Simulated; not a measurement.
# GdZn, one cell by several methods

```xyz
2
Lattice="3.5839 0.0000 0.0000 0.0000 3.5839 0.0000 0.0000 0.0000 3.5839" Properties=species:S:1:pos:R:3 pbc="T T T"
Gd    0.0000    0.0000    0.0000
Zn    1.7919    1.7919    1.7919
```

Atom numbers follow the list: Gd1, Zn2.

Structure from Materials Project entry mp-2497 (possibly hypothetical), not relaxed further.

Where the f shell is localised, expect the real compound to differ from this run without U.

Other magnetic orders may lie lower; this is the state that the run reached.

No spin–orbit coupling, which matters for the heavy atoms here.

All numbers are computed: DFT, r2SCAN, PAW with the program's default frozen-core files, scalar-relativistic; DFT, r2SCAN, all-electron PAW with datasets made for the crystal, scalar-relativistic; DFT, r2SCAN, all-electron LAPW, scalar-relativistic.

For PAW: a Γ-centred 11×11×11 k mesh, Fermi–Dirac smearing of 0.03 eV, cutoff 500 eV, spin-polarised from start moments Gd1 7 μB; the PAW files were made with PBE, and the program remakes their frozen cores for this functional. The crystal-made all-electron datasets (AE datasets) take a cutoff of 280 eV at this cell. LAPW targets a basis error of 1 meV/atom. The runs share mesh, smearing and spin set-up. Plane-wave (PAW) pressures include the program's estimate of the Pulay term.

Stress and pressure are positive in compression.

Levels count from the Fermi level.

```tsv
quantity	PAW	AE datasets	LAPW
pressure (GPa)	-0.02	0.00	0.00
moment of the cell (μB)	7.730	7.726	7.726
highest filled spin-up level at X (eV)	-0.159	-0.153	-0.153
lowest empty spin-up level at X (eV)	1.288	1.290	1.291
highest filled spin-up level at M (eV)	-0.152	-0.154	-0.154
lowest empty spin-up level at M (eV)	2.787	2.788	2.788
highest filled spin-up level at Γ (eV)	-0.633	-0.628	-0.628
lowest empty spin-up level at Γ (eV)	4.533	4.533	4.533
```

PAW's pressure differs from the LAPW value by -0.02 GPa.

Time and hardware: 3 timed runs behind this (inputs of 2 atoms) took 52 to 90 s of wall time each, on one thread (processor not recorded). The program was a development build.
